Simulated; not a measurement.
This script for a short molecular-dynamics run of Cd2SeS, space group P3m1 with the program, Python API holds a mistake.

Contents of `cd2ses.extxyz`:
```text
4
Lattice="4.29765241 0.0 0.0 -2.1488262 3.72187616 0.0 0.0 0.0 7.007873" Properties=species:S:1:pos:R:3 pbc="T T T"
Cd    0.00000000    0.00000000    3.43544856
Cd   -0.00000002    2.48125079    0.06758393
Se   -0.00000002    2.48125079    4.38514850
S     0.00000000    0.00000000    0.85763751
```

`md_cd2ses.py`
```python
# -*- coding: utf-8 -*-
"""A few tens of MD steps for Cd2SeS."""

import dft as az
from ase import Atoms
from ase.neighborlist import neighbor_list
import matplotlib.pyplot as plt
import numpy as np

cell = az.Crystal.from_extxyz("cd2ses.extxyz")

# a small cell and a short run: a test of the set-up, no statistics
job = cell.supercell(2, 1, 1).calculation()
job = job.occupations(az.OccupationsMethod.FERMI_DIRAC, width=10 * az.meV)
job = job.functional("pbesol")
job = job.kpoints(3, 3, 1)
job = job.basis(19 * az.Ha)
job = job.md("nvt_langevin", timestep=1.0 * az.fs, steps=15, temperature=-300, friction=0.05, initial_velocities="maxwell_boltzmann", seed=205)
steps = []


def collect(event):
    if event["event"] == "md_step":
        steps.append(event["data"])


done = job.session().plan().execute(on_event=collect)
data = done.report

print(" step   t (fs)     E_pot (eV)   E_kin (eV)    T (K)")
for s in steps[::1]:
    print(f"{s['step']:5d} {s['time_fs']:8.1f} {s['lagrangian_ev']:14.4f} {s['e_kin_ev']:12.4f} {s['temperature_k']:8.1f}")

temperature = np.array([s["temperature_k"] for s in steps])
print(f"mean temperature of the second half {temperature[len(steps) // 2 :].mean():.1f} K")

time = [s["time_fs"] for s in steps]
fig, ax = plt.subplots(figsize=(5, 3))
ax.plot(time, [s["lagrangian_ev"] - steps[0]["lagrangian_ev"] for s in steps], label="potential")
ax.plot(time, [s["e_kin_ev"] for s in steps], label="kinetic")
ax.set(xlabel="time (fs)", ylabel="energy (eV)")
ax.legend()
fig.tight_layout()
fig.savefig("md.png", dpi=100)

symbols = [site.symbol for site in done.lattice.sites]
pairs = np.concatenate([neighbor_list("d", Atoms(symbols, positions=s["positions_ang"], cell=done.lattice.cell_ang, pbc=True), 4.5) for s in steps[len(steps) // 2 :]])
counts, edges = np.histogram(pairs, bins=np.arange(0.5, 4.51, 0.25))
for low, count in zip(edges, counts / (len(symbols) * len(steps[len(steps) // 2 :]))):
    print(f"{low:4.2f}-{low + 0.25:4.2f} A  {count:6.2f} neighbours an atom")

with open("trajectory.xyz", "w") as handle:
    for s in steps[::5]:
        handle.write(f"{len(s['positions_ang'])}\nt = {s['time_fs']} fs\n")
        for site, xyz in zip(done.lattice.sites, s["positions_ang"]):
            handle.write("{} {:.4f} {:.4f} {:.4f}\n".format(site.symbol, *xyz))
```

`python md_cd2ses.py` gives:
```text
Traceback (most recent call last):
  File "md_cd2ses.py", line 27, in <module>
    done = job.session().plan().execute(on_event=collect)
           ~~~~~~~~~~~^^
  ...
dft.RefusalError: invalid value for `md.temperature`: must be finite and > 0; got -300 K
```
(Library frames cut from the traceback.)

Find the fault and give the corrected script.

The fault: temperature negative. The correction:

`md_cd2ses.py`
```python
# -*- coding: utf-8 -*-
"""A few tens of MD steps for Cd2SeS."""

import dft as az
from ase import Atoms
from ase.neighborlist import neighbor_list
import matplotlib.pyplot as plt
import numpy as np

cell = az.Crystal.from_extxyz("cd2ses.extxyz")

# a small cell and a short run: a test of the set-up, no statistics
job = cell.supercell(2, 1, 1).calculation()
job = job.occupations(az.OccupationsMethod.FERMI_DIRAC, width=10 * az.meV)
job = job.functional("pbesol")
job = job.kpoints(3, 3, 1)
job = job.basis(19 * az.Ha)
job = job.md("nvt_langevin", timestep=1.0 * az.fs, steps=15, temperature=300, friction=0.05, initial_velocities="maxwell_boltzmann", seed=205)
steps = []


def collect(event):
    if event["event"] == "md_step":
        steps.append(event["data"])


done = job.session().plan().execute(on_event=collect)
data = done.report

print(" step   t (fs)     E_pot (eV)   E_kin (eV)    T (K)")
for s in steps[::1]:
    print(f"{s['step']:5d} {s['time_fs']:8.1f} {s['lagrangian_ev']:14.4f} {s['e_kin_ev']:12.4f} {s['temperature_k']:8.1f}")

temperature = np.array([s["temperature_k"] for s in steps])
print(f"mean temperature of the second half {temperature[len(steps) // 2 :].mean():.1f} K")

time = [s["time_fs"] for s in steps]
fig, ax = plt.subplots(figsize=(5, 3))
ax.plot(time, [s["lagrangian_ev"] - steps[0]["lagrangian_ev"] for s in steps], label="potential")
ax.plot(time, [s["e_kin_ev"] for s in steps], label="kinetic")
ax.set(xlabel="time (fs)", ylabel="energy (eV)")
ax.legend()
fig.tight_layout()
fig.savefig("md.png", dpi=100)

symbols = [site.symbol for site in done.lattice.sites]
pairs = np.concatenate([neighbor_list("d", Atoms(symbols, positions=s["positions_ang"], cell=done.lattice.cell_ang, pbc=True), 4.5) for s in steps[len(steps) // 2 :]])
counts, edges = np.histogram(pairs, bins=np.arange(0.5, 4.51, 0.25))
for low, count in zip(edges, counts / (len(symbols) * len(steps[len(steps) // 2 :]))):
    print(f"{low:4.2f}-{low + 0.25:4.2f} A  {count:6.2f} neighbours an atom")

with open("trajectory.xyz", "w") as handle:
    for s in steps[::5]:
        handle.write(f"{len(s['positions_ang'])}\nt = {s['time_fs']} fs\n")
        for site, xyz in zip(done.lattice.sites, s["positions_ang"]):
            handle.write("{} {:.4f} {:.4f} {:.4f}\n".format(site.symbol, *xyz))
```

After the fix:

```console
$ python md_cd2ses.py
DeckWarning: md: disabling space-group detection — thermal motion breaks the input geometry's symmetry, so no spatial operation reduces the k-mesh or symmetrises the density; time reversal is kept, so that k and −k are solved as one point where they differ and the mesh holds both, and exact exchange and, on two spinor [...]
 step   t (fs)     E_pot (eV)   E_kin (eV)    T (K)
    0      0.0    -45359.2951       0.2714    262.5
    1      1.0    -45359.2953       0.2724    263.4
    2      2.0    -45359.2950       0.3304    319.5
    3      3.0    -45359.2943       0.3187    308.2
    4      4.0    -45359.2934       0.3198    309.3
    5      5.0    -45359.2918       0.3271    316.3
    6      6.0    -45359.2896       0.3307    319.8
    7      7.0    -45359.2868       0.2879    278.4
    8      8.0    -45359.2837       0.3076    297.5
    9      9.0    -45359.2803       0.2626    254.0
   10     10.0    -45359.2768       0.2848    275.5
   11     11.0    -45359.2729       0.3195    309.0
   12     12.0    -45359.2678       0.3180    307.5
   13     13.0    -45359.2621       0.2583    249.8
   14     14.0    -45359.2568       0.2415    233.5
   15     15.0    -45359.2523       0.2493    241.1
mean temperature of the second half 271.0 K
0.50-0.75 A    0.00 neighbours an atom
0.75-1.00 A    0.00 neighbours an atom
1.00-1.25 A    0.00 neighbours an atom
1.25-1.50 A    0.00 neighbours an atom
1.50-1.75 A    0.00 neighbours an atom
1.75-2.00 A    0.00 neighbours an atom
2.00-2.25 A    0.00 neighbours an atom
2.25-2.50 A    0.00 neighbours an atom
2.50-2.75 A    4.00 neighbours an atom
2.75-3.00 A    0.00 neighbours an atom
3.00-3.25 A    0.00 neighbours an atom
3.25-3.50 A    0.00 neighbours an atom
3.50-3.75 A    0.00 neighbours an atom
3.75-4.00 A    0.00 neighbours an atom
4.00-4.25 A    1.88 neighbours an atom
4.25-4.50 A   11.12 neighbours an atom
```
(Warnings from the package without file and line, shortened.)

It writes `trajectory.xyz`:
```text
8
t = 0.0 fs
Cd 0.0000 0.0000 3.4354
Cd -0.0000 2.4813 0.0676
Se -0.0000 2.4813 4.3851
S 0.0000 0.0000 0.8576
Cd 4.2977 0.0000 3.4354
Cd 4.2977 2.4813 0.0676
Se 4.2977 2.4813 4.3851
S 4.2977 0.0000 0.8576
8
t = 5.0 fs
Cd 0.0083 0.0002 3.4416
Cd -0.0044 2.4736 0.0806
Se 0.0162 2.4879 4.3804
S 0.0228 -0.0161 0.8690
Cd 4.2895 0.0051 3.4335
Cd 4.3015 2.4817 0.0670
Se 4.2993 2.4798 4.3689
S 4.2941 -0.0103 0.8553
8
t = 10.0 fs
Cd 0.0199 -0.0009 3.4476
Cd -0.0103 2.4663 0.0984
Se 0.0252 2.4916 4.3741
S 0.0480 -0.0245 0.8843
Cd 4.2833 0.0068 3.4347
Cd 4.3043 2.4873 0.0629
Se 4.3032 2.4807 4.3567
S 4.2893 -0.0157 0.8632
8
t = 15.0 fs
Cd 0.0290 0.0046 3.4504
Cd -0.0096 2.4611 0.1142
Se 0.0272 2.4958 4.3741
S 0.0772 -0.0444 0.9049
Cd 4.2771 0.0042 3.4379
Cd 4.3095 2.4886 0.0616
Se 4.3081 2.4877 4.3523
S 4.2875 -0.0229 0.8726
```

Reading the output:
- Total energies depend on the potentials; only differences at equal settings carry meaning. A total without «per atom» is that of the whole cell that was run.
- This cell is a computed structure, which may not be the phase found in nature.
- A small cell, a coarse mesh and a very short run: it shows the set-up and gives no equilibrium averages.
- Run time: 120 s on 1 thread of Arm Neoverse V2 (shared host), peak memory 0.7 GiB.
